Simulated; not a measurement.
(100) slab cut from the bulk of PbF₂, Fm-3m (No. 225); the slab's formula is Pb2F3:

```yaml
crystal:
  lattice:
    - [4.17109, 0.00000, 0.00000]
    - [0.00000, 4.17109, 0.00000]
    - [0.00000, 0.00000, 23.84821]
  atoms:
    - { symbol: Pb, position: [0.50000, 0.50000, 0.31449] }
    - { symbol: F, position: [0.00000, 0.50000, 0.37633] }
    - { symbol: F, position: [0.50000, 0.00000, 0.37633] }
    - { symbol: Pb, position: [0.00000, 0.00000, 0.43816] }
    - { symbol: F, position: [0.50000, 0.00000, 0.50000] }
    - { symbol: F, position: [0.00000, 0.50000, 0.50000] }
    - { symbol: Pb, position: [0.50000, 0.50000, 0.56184] }
    - { symbol: F, position: [0.00000, 0.50000, 0.62367] }
    - { symbol: F, position: [0.50000, 0.00000, 0.62367] }
    - { symbol: Pb, position: [0.00000, 0.00000, 0.68551] }
```

Computed with DFT PBEsol, scalar-relativistic, plane waves, PAW. Settings: cutoff 420 eV, Γ-centred mesh 7×7×1 on the computed 10-atom cell, Gaussian smearing of 0.05 eV; no spin polarisation. A dipole correction removes the field between periodic images along c.

(1) What forces act on the atoms?

Spin–orbit coupling is left out, which can shift energies with elements as heavy as these.

## Answers

(1)
| atom | Fx (eV/Å) | Fy (eV/Å) | Fz (eV/Å) |
| --- | --- | --- | --- |
| Pb1 | 0.000 | 0.000 | -0.040 |
| F2 | 0.000 | 0.000 | -0.010 |
| F3 | 0.000 | 0.000 | -0.010 |
| Pb4 | 0.000 | 0.000 | 0.061 |
| F5 | 0.000 | 0.000 | 0.000 |
| F6 | 0.000 | 0.000 | 0.000 |
| Pb7 | 0.000 | 0.000 | -0.061 |
| F8 | 0.000 | 0.000 | 0.010 |
| F9 | 0.000 | 0.000 | 0.010 |
| Pb10 | 0.000 | 0.000 | 0.040 |

Wall time of the runs: PBEsol cell relaxation (3 atoms), 21 s on one thread of Arm Neoverse N1; PBEsol single point (10 atoms), 21 s on one thread (processor not recorded). This isn't a like-for-like benchmark. Some hosts were shared, and the program was a development build.
